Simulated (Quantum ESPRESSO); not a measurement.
LaN: phonons with vdW-DF-cx

The system is LaN.

```
La N
1.0
     4.45848    0.00000    0.00000
     0.00000    4.45848    0.00000
     0.00000    0.00000    3.75611
La N
2 2
Direct
  0.00000 0.50000 0.73851
  0.50000 0.00000 0.26149
  0.00000 0.00000 0.00000
  0.50000 0.50000 0.00000
```

The cell comes from a database or a generator and needn't be the stable form of this composition.

```
Program             : Quantum ESPRESSO 7.5
Task                : phonons
Functional          : vdW-DF-cx
Potentials or basis : GBRV 1.5 PBE
Cutoff              : 612 eV
Density cutoff      : 4898 eV
k mesh              : 4 × 4 × 6, shifted
Occupations         : fermi-dirac, width 0.05 eV
Spin                : no spin polarisation
Mixing beta         : 0.5
Most SCF iterations : 120
SCF threshold       : 8e-10 Ry
```

```yaml
Relaxed_volume: 17.43 Å³/atom
Relaxed_cell: a = 4.414 Å, b = 4.414 Å, c = 3.579 Å, α = 90.00°, β = 90.00°, γ = 90.00°
Space_group_after_relaxing_to_0.05_Å: P4/nmm (No. 129)
Pressure_after_relaxing: 0.0 GPa
Electronic_dielectric_tensor_diagonal: 11.33, 11.33, 8.00
Born_charges_mean_of_the_diagonal: La +4.11; N -4.19 e
Highest_phonon_frequency_at_Γ_LO-TO_splitting_left_out: 428 cm⁻¹
Static_dielectric_tensor_diagonal: 46.01, 46.01, 15.67
```

The path:
```csv
step,energy change (eV),largest force (eV/Å),pressure (GPa),volume (Å³)
1,0.0000,0.0328,-2.97,74.66
2,-0.0158,0.2069,-1.39,73.54
3,-0.0272,0.3405,0.22,72.16
4,-0.0368,0.3482,1.00,71.10
5,-0.0470,0.2697,1.26,70.19
6,-0.0558,0.0727,0.81,69.38
7,-0.0569,0.0058,0.22,69.59
8,-0.0570,0.0093,0.00,69.72
9,-0.0570,0.0072,-0.01,69.73
10,-0.0570,0.0027,-0.01,69.73
11,-0.0570,0.0001,0.00,69.73
```

Final structure:
```
CELL_PARAMETERS angstrom
4.41389 0.00000 0.00000
0.00000 4.41389 0.00000
0.00000 0.00000 3.57918
ATOMIC_POSITIONS crystal
La 0.00000 0.50000 0.71803
La 0.50000 0.00000 0.28197
N 0.00000 0.00000 0.00000
N 0.50000 0.50000 0.00000
```

Levels at points of the mesh, in eV from the valence-band top:
| k point | band 13 | band 14 | band 15 | band 16 | band 17 | band 18 | band 19 | band 20 |
| --- | --- | --- | --- | --- | --- | --- | --- | --- |
| (0.12, 0.12, 0.08) | -1.28 | -1.02 | -0.86 | 0.00 | 1.89 | 2.63 | 2.90 | 3.18 |

Phonon frequencies in cm⁻¹ (negative: imaginary):
| q point | frequencies |
| --- | --- |
| (0.000, 0.000, 0.000) | 2 2 6 156 156 156 220 274 274 334 428 428 |

Electronic dielectric tensor:
```
11.33  0.00  0.00
 0.00 11.33  0.00
 0.00  0.00  8.00
```

Born effective charge tensors (e):
atom 1, La
```
4.78 0.00 0.00
0.00 4.78 0.00
0.00 0.00 2.77
```
atom 2, La
```
4.78 0.00 0.00
0.00 4.78 0.00
0.00 0.00 2.77
```
atom 3, N
```
-4.90  0.00  0.00
 0.00 -4.90  0.00
 0.00  0.00 -2.78
```
atom 4, N
```
-4.90  0.00  0.00
 0.00 -4.90  0.00
 0.00  0.00 -2.78
```

Optical modes at Γ, degenerate ones joined, polar ones without the macroscopic field:
| cm⁻¹ | components | symmetry | active in | IR intensity, summed ((D/Å)²/amu) |
| --- | --- | --- | --- | --- |
| 156 | 1 | A1g | Raman | 0.00 |
| 156 | 2 | Eg | Raman | 0.00 |
| 220 | 1 | B1g | Raman | 0.00 |
| 274 | 2 | Eu | IR | 169.89 |
| 334 | 1 | A2u | IR | 27.91 |
| 428 | 2 | Eg | Raman | 0.00 |

Zone-centre frequencies without and with the macroscopic field along z (cm⁻¹):
```tsv
	optical modes in rising order
without	156 156 156 220 274 274 334 428 428
with the field	156 156 156 220 274 274 428 428 467
```

Static dielectric tensor, electrons and zone-centre modes:
```
46.01  0.00  0.00
 0.00 46.01  0.00
 0.00  0.00 15.67
```

Run time: 6.3 min on 4 MPI ranks on Intel(R) Xeon(R) 6975P-C (Granite Rapids) (shared host), peak memory 0.88 GiB a rank.

Caveat: the mesh is thin for the dielectric tensor, Born charges and intensities, which usually come out too large; the potentials were made for another functional, which shifts forces and pressure; the Born charges break their sum rule by 0.17 e, a sign of too thin a mesh. Spin-orbit coupling is left out, which matters for the levels of La.
